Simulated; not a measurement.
## Ideal shear of a crystal plane in AlGaN$_{2}$

These are results of an electronic-structure code, DFT r2SCAN, scalar-relativistic, plane waves, PAW, not measurements. The runs took a 500 eV cutoff, a Γ-centred 8×8×3 mesh and Gaussian smearing (0.05 eV). No spin polarisation. Energies are free energies at this smearing, counted from the undisturbed cell; pressure is positive in compression.

The undisturbed cell (relaxed at this level; it needn't be the usual structure):

```yaml
crystal:
  lattice:
    - [-3.14336, 0.00000, 0.00000]
    - [-1.57168, -2.72223, 0.00000]
    - [0.00000, 0.00000, 10.18610]
  atoms:
    - { symbol: Al, position: [0.00000, 0.00000, 0.34726] }
    - { symbol: Al, position: [0.00000, 0.00000, 0.84726] }
    - { symbol: Ga, position: [0.66667, 0.66667, 0.09625] }
    - { symbol: Ga, position: [0.66667, 0.66667, 0.59625] }
    - { symbol: N, position: [0.66667, 0.66667, 0.90370] }
    - { symbol: N, position: [0.66667, 0.66667, 0.40370] }
    - { symbol: N, position: [0.00000, 0.00000, 0.16139] }
    - { symbol: N, position: [0.00000, 0.00000, 0.66139] }
```

The cut lies on the cell's a–b face, a (0 0 1) plane (indices in the standard cell, whose axes needn't be the Cartesian ones shown) of area 8.56 Å², between layers 1.96 Å apart. Vector c is tilted by f times 1·a + 0·b (length 3.143 Å) with the atoms' Cartesian places fixed: one unrelaxed fault a cell. The traction is dγ/du, the slope of γ against the slip u in Å. Some rows repeat others by symmetry and weren't run.

```csv
f,γ (mJ/m²),traction (GPa)
0.0000,0,0.0
0.1000,185,11.8
0.2000,732,22.5
0.3000,1538,27.1
0.4000,2307,19.4
0.5000,2632,0.0
0.6000,2307,-19.4
0.7000,1538,-27.1
0.8000,732,-22.5
0.9000,185,-11.8
```

Problem. Read off the first barrier and the stress needed to climb it, and compare with Frenkel's sinusoid.

Solution. The first sampled maximum lies at f = 0.500, a slip of 1.57 Å, with γ ≈ 2632 mJ/m², which stands in for the unstable fault energy γ_us, and the steepest sampled slope before it is 27.1 GPa. A sinusoid γ = γ_us sin²(πu/λ) with its maximum there has λ = 3.14 Å and a largest slope πγ_us/λ = 26.3 GPa (1 mJ/m² per Å = 0.01 GPa). The stand-in is too high: the stress and forces give a traction of 4.7 GPa across the line at this point, so it is no saddle, and slip that bends off the line crosses lower.

Problem. Is there a metastable fault on this line?

Solution. Apart from points where γ returns to about zero, no local minimum shows among the samples, so at this sampling the line offers no fault for a dislocation to split on; a fault can still lie off the line.

The cut is rigid; relaxing the faces lowers these energies and usually the stresses.

Cost: 6 runs of about 3.8 core-minutes in all, on AMD EPYC 7R43 (Zen 3) (shared hosts).